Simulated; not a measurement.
SrGaGeH: do energies and stresses tell the same story?

All numbers below come from DFT PBE, scalar-relativistic, plane waves, PAW.

Cutoff 420 eV; k points 9×9×8 on the computed 4-atom cell (Γ-centred); Gaussian smearing, width 0.02 eV; no spin polarisation.

Relaxed cell: P3m1, a = 4.254 Å, b = 4.254 Å, c = 5.014 Å, α = 90.00°, β = 90.00°, γ = 120.00°, 4 atoms in the primitive cell. Whether it is the stable form of this composition wasn't checked.

Energies at zero smearing and pressures from the stress tensor, at volumes with shape and atoms relaxed:
```tsv
V (Å³/atom)	E − E(first) (meV/atom)	P (GPa)
17.285	0.00	7.11
17.874	-22.06	4.93
18.463	-36.64	3.04
19.053	-44.76	1.41
19.642	-47.30	0.01
20.231	-45.03	-1.21
20.820	-38.60	-2.26
21.606	-24.56	-3.42
```

Q: Check P = −dE/dV between neighbouring volumes, and get the bulk modulus from the pressures alone.

A: With 1 eV/Å³ = 160.2 GPa:
```
middle V (Å³/atom)  −ΔE/ΔV (GPa) mean P (GPa)
            17.580         5.997         6.023
            18.169         3.966         3.988
            18.758         2.209         2.229
            19.347         0.690         0.712
            19.937        -0.618        -0.601
            20.526        -1.748        -1.735
            21.213        -2.862        -2.839
```

The two differ by 0.03 GPa at most. The mean of two end pressures misses the average over a step by about ΔV² P″/12, up to 0.03 GPa here; with that taken off 0.00 GPa remains. Around V = 19.642 Å³/atom, the two neighbours give B = −V ΔP/ΔV = 19.642 × 2.63 / 1.179 = 43.8 GPa, against B0 = 43.5 GPa from the Birch–Murnaghan fit of the energies.

Cost: 9 runs of about 11 core-minutes in all, on Intel Xeon Platinum 8488C (Sapphire Rapids) (shared hosts).